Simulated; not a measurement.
Set up this calculation, as the native input.

* Task: relaxation of cell and atoms
* Functional: PBEsol
* Dispersion: D4
* Potentials or basis: built-in PAW
* Cutoff: 420 eV (not typed: the program's choice for these potentials)
* k mesh: 8 × 8 × 6
* Occupations: fermi-dirac, width 0.05 eV
* Spin: no spin polarisation

Ta2CN:

```
CELL_PARAMETERS angstrom
3.14677 0.00000 0.00000
0.00000 3.14677 0.00000
0.00000 0.00000 4.45770
ATOMIC_POSITIONS crystal
Ta 0.50000 0.50000 0.50000
Ta 0.00000 0.00000 0.00000
N 0.50000 0.50000 0.00000
C 0.00000 0.00000 0.50000
```

The cell comes from a database or a generator and needn't be the stable form of this composition.

One way to write it, as run:

input.yaml

```yaml
crystal:
  lattice:
    - [3.146767, 0.0, 0.0]
    - [0.0, 3.146767, 0.0]
    - [0.0, 0.0, 4.4577]
  atoms:
    - { symbol: Ta, position: [0.5, 0.5, 0.5] }
    - { symbol: Ta, position: [0.0, 0.0, 0.0] }
    - { symbol: "N", position: [0.5, 0.5, 0.0] }
    - { symbol: C, position: [0.0, 0.0, 0.5] }
hamiltonian:
  xc: pbesol
  pseudopotentials: { kind: paw }
  dispersion: d4
kpoints:
  mp_grid: { grid: [8, 8, 6] }
scf:
  occupations: { method: fermi_dirac, width: 0.05 }
output:
  forces: true
  stress: true
  eigenvalues: true
  write_density: true
  write_potential: true
  elf: true
  volumetric_format: npy
relax:
  f_tol: 0.01
  max_steps: 40
  cell: { stress_tol: 0.05 }
```

Potentials or basis: built-in PAW.

Launch:

```console
$ dft run input.yaml --threads 2 --pin off --max-ram 5632MiB --backend cpu --events-out ev --progress --plain --runs-dir out
```

Results of the run:

The relaxed volume is 10.62 Å³/atom, the relaxed cell is a = 3.107 Å, b = 3.107 Å, c = 4.399 Å, α = 90.00°, β = 90.00°, γ = 90.00° and the space group after relaxing (to 0.05 Å) is P4/mmm (No. 123). The energy gained by relaxing is 17.1 meV/atom and the ionic steps are 7. The pressure after relaxing is 0.0 GPa and the band gap on the k mesh is none (metal or under the smearing width).

Caveat: the plane-wave basis is chosen anew once the cell has moved, so the energies of steps on either side of that aren't comparable; the pressure holds a Pulay correction of +0.4 GPa for the finite cutoff; pairwise dispersion overbinds metals, which lowers pressure and volume; the PAW data sets come from PBE, with cores solved anew for the run's functional, which leaves a small shift of forces and pressure.

Wall time 48 s on 2 threads of Intel(R) Xeon(R) Processor @ 2.50GHz (Skylake/Cascade Lake) (shared host), peak memory 0.4 GiB.
